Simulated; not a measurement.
Computed with DFT PBE, scalar-relativistic, plane waves, PAW.

Structure of SrSnO3:

```
CELL_PARAMETERS angstrom
-2.86709 2.86709 4.16800
2.86709 -2.86709 4.16800
2.86709 2.86709 -4.16800
ATOMIC_POSITIONS crystal
Sr 0.75000 0.25000 0.50000
Sr 0.25000 0.75000 0.50000
Sn 0.00000 0.00000 0.00000
Sn 0.50000 0.50000 0.00000
O 0.30690 0.80690 0.11381
O 0.80690 0.69310 0.50000
O 0.19310 0.30690 0.50000
O 0.69310 0.19310 0.88619
O 0.25000 0.25000 0.00000
O 0.75000 0.75000 0.00000
```

Settings: cutoff 420 eV, Γ-centred mesh 8×8×8 on the computed 10-atom cell, Gaussian smearing of 0.02 eV; no spin polarisation.

Levels along Γ–X–P–N–Γ–M–S | S0–Γ | X–R | G–M, in eV from a zero inside the gap, sorted by energy at each point. Points in fractions of the primitive reciprocal vectors: Γ (0.000 0.000 0.000), X (0.000 0.000 0.500), P (0.250 0.250 0.250), N (0.000 0.500 0.000), M (0.500 0.500 -0.500), S (0.368 0.632 -0.368), S0 (-0.368 0.368 0.368), R (-0.237 0.237 0.500), G (0.500 0.500 -0.237).
| point | k (1/Å, with 2π) | band 39 | band 40 | band 41 | band 42 | band 43 | band 44 | band 45 |
| --- | --- | --- | --- | --- | --- | --- | --- | --- |
| Γ | 0.000 | -1.25 | -1.25 | -0.81 | -0.81 | 0.79 | 4.74 | 4.95 |
| - | 0.111 | -1.35 | -1.24 | -0.86 | -0.81 | 0.94 | 4.81 | 5.02 |
| - | 0.221 | -1.39 | -1.22 | -1.01 | -0.80 | 1.32 | 5.01 | 5.23 |
| - | 0.332 | -1.32 | -1.22 | -1.22 | -0.80 | 1.84 | 5.28 | 5.52 |
| - | 0.443 | -1.47 | -1.31 | -1.22 | -0.79 | 2.44 | 5.57 | 5.85 |
| - | 0.553 | -1.53 | -1.37 | -1.23 | -0.79 | 3.08 | 5.86 | 6.01 |
| - | 0.664 | -1.58 | -1.49 | -1.23 | -0.79 | 3.61 | 6.07 | 6.07 |
| X | 0.775 | -1.61 | -1.57 | -1.24 | -0.79 | 3.83 | 6.08 | 6.15 |
| - | 0.829 | -1.62 | -1.56 | -1.24 | -0.80 | 3.85 | 5.97 | 6.16 |
| - | 0.882 | -1.64 | -1.55 | -1.25 | -0.83 | 3.89 | 5.76 | 6.19 |
| - | 0.936 | -1.58 | -1.53 | -1.28 | -0.87 | 3.96 | 5.51 | 6.24 |
| - | 0.990 | -1.50 | -1.49 | -1.30 | -0.93 | 4.07 | 5.25 | 6.30 |
| - | 1.044 | -1.47 | -1.38 | -1.33 | -1.01 | 4.20 | 5.00 | 6.38 |
| - | 1.098 | -1.43 | -1.36 | -1.28 | -1.09 | 4.36 | 4.77 | 6.46 |
| P | 1.152 | -1.40 | -1.40 | -1.18 | -1.18 | 4.55 | 4.55 | 6.54 |
| - | 1.230 | -1.42 | -1.42 | -1.17 | -1.17 | 4.50 | 4.50 | 6.53 |
| - | 1.308 | -1.47 | -1.47 | -1.13 | -1.13 | 4.38 | 4.38 | 6.50 |
| - | 1.387 | -1.48 | -1.48 | -1.10 | -1.10 | 4.20 | 4.20 | 6.44 |
| - | 1.465 | -1.43 | -1.43 | -1.09 | -1.09 | 4.03 | 4.03 | 6.37 |
| - | 1.543 | -1.37 | -1.37 | -1.10 | -1.10 | 3.88 | 3.88 | 6.30 |
| - | 1.621 | -1.31 | -1.31 | -1.13 | -1.13 | 3.77 | 3.77 | 6.24 |
| N | 1.700 | -1.28 | -1.28 | -1.15 | -1.15 | 3.74 | 3.74 | 6.22 |
| - | 1.794 | -1.29 | -1.26 | -1.15 | -1.11 | 3.19 | 4.25 | 5.99 |
| - | 1.889 | -1.31 | -1.25 | -1.12 | -1.05 | 2.64 | 4.68 | 5.69 |
| - | 1.984 | -1.34 | -1.24 | -1.06 | -0.98 | 2.11 | 4.97 | 5.39 |
| - | 2.079 | -1.34 | -1.24 | -0.98 | -0.91 | 1.62 | 5.08 | 5.13 |
| - | 2.175 | -1.32 | -1.25 | -0.91 | -0.86 | 1.21 | 4.92 | 5.07 |
| - | 2.269 | -1.29 | -1.25 | -0.84 | -0.82 | 0.91 | 4.79 | 5.00 |
| Γ | 2.365 | -1.25 | -1.25 | -0.81 | -0.81 | 0.79 | 4.74 | 4.95 |
| - | 2.472 | -1.26 | -1.26 | -0.84 | -0.84 | 0.95 | 4.78 | 5.01 |
| - | 2.580 | -1.28 | -1.28 | -0.94 | -0.94 | 1.37 | 4.90 | 5.19 |
| - | 2.688 | -1.33 | -1.28 | -1.08 | -1.08 | 1.97 | 5.09 | 5.42 |
| - | 2.795 | -1.43 | -1.21 | -1.21 | -1.11 | 2.67 | 5.33 | 5.64 |
| - | 2.903 | -1.46 | -1.28 | -1.28 | -0.97 | 3.37 | 5.57 | 5.73 |
| - | 3.011 | -1.46 | -1.32 | -1.32 | -0.88 | 3.94 | 5.75 | 5.75 |
| M | 3.118 | -1.46 | -1.33 | -1.33 | -0.84 | 4.18 | 5.75 | 5.81 |
| - | 3.159 | -1.47 | -1.33 | -1.33 | -0.85 | 4.18 | 5.76 | 5.82 |
| - | 3.201 | -1.49 | -1.34 | -1.33 | -0.85 | 4.20 | 5.77 | 5.78 |
| - | 3.242 | -1.51 | -1.35 | -1.32 | -0.86 | 4.24 | 5.62 | 5.82 |
| - | 3.283 | -1.55 | -1.37 | -1.32 | -0.88 | 4.29 | 5.44 | 5.86 |
| - | 3.324 | -1.49 | -1.40 | -1.31 | -0.90 | 4.35 | 5.22 | 5.91 |
| - | 3.366 | -1.44 | -1.43 | -1.31 | -0.92 | 4.42 | 4.98 | 5.96 |
| S | 3.407 | -1.49 | -1.36 | -1.30 | -0.94 | 4.50 | 4.73 | 6.00 |
| S0 | 3.407 | -1.49 | -1.36 | -1.30 | -0.94 | 4.50 | 4.73 | 6.00 |
| - | 3.522 | -1.59 | -1.27 | -1.20 | -1.01 | 3.99 | 4.76 | 6.05 |
| - | 3.638 | -1.48 | -1.26 | -1.08 | -1.07 | 3.25 | 5.04 | 5.97 |
| - | 3.753 | -1.32 | -1.27 | -1.14 | -0.96 | 2.53 | 5.25 | 5.78 |
| - | 3.868 | -1.31 | -1.19 | -1.14 | -0.89 | 1.89 | 5.27 | 5.48 |
| - | 3.983 | -1.38 | -1.22 | -0.98 | -0.84 | 1.35 | 5.04 | 5.24 |
| - | 4.099 | -1.35 | -1.24 | -0.86 | -0.82 | 0.95 | 4.82 | 5.03 |
| Γ | 4.214 | -1.25 | -1.25 | -0.81 | -0.81 | 0.79 | 4.74 | 4.95 |
| X | 4.214 | -1.61 | -1.57 | -1.24 | -0.79 | 3.83 | 6.08 | 6.15 |
| - | 4.266 | -1.60 | -1.56 | -1.25 | -0.80 | 3.84 | 5.97 | 6.23 |
| - | 4.319 | -1.56 | -1.55 | -1.29 | -0.82 | 3.88 | 5.79 | 6.32 |
| - | 4.371 | -1.54 | -1.52 | -1.33 | -0.85 | 3.95 | 5.59 | 6.42 |
| - | 4.423 | -1.55 | -1.49 | -1.32 | -0.90 | 4.05 | 5.39 | 6.43 |
| - | 4.476 | -1.58 | -1.46 | -1.26 | -0.96 | 4.17 | 5.19 | 6.40 |
| - | 4.528 | -1.59 | -1.42 | -1.19 | -1.02 | 4.31 | 5.01 | 6.35 |
| R | 4.581 | -1.57 | -1.39 | -1.12 | -1.10 | 4.48 | 4.84 | 6.27 |
| G | 4.581 | -1.57 | -1.39 | -1.12 | -1.10 | 4.48 | 4.84 | 6.27 |
| - | 4.639 | -1.53 | -1.36 | -1.19 | -1.04 | 4.67 | 4.70 | 6.16 |
| - | 4.697 | -1.48 | -1.33 | -1.29 | -0.97 | 4.52 | 4.94 | 6.06 |
| - | 4.756 | -1.44 | -1.40 | -1.32 | -0.92 | 4.40 | 5.19 | 5.96 |
| - | 4.814 | -1.50 | -1.40 | -1.31 | -0.89 | 4.30 | 5.44 | 5.88 |
| - | 4.872 | -1.51 | -1.36 | -1.31 | -0.86 | 4.23 | 5.67 | 5.81 |
| - | 4.931 | -1.47 | -1.34 | -1.32 | -0.85 | 4.19 | 5.76 | 5.83 |
| M | 4.989 | -1.46 | -1.33 | -1.33 | -0.84 | 4.18 | 5.75 | 5.81 |

Cost: 1 run of about 4 core-minutes, on Arm Neoverse V1 (shared hosts).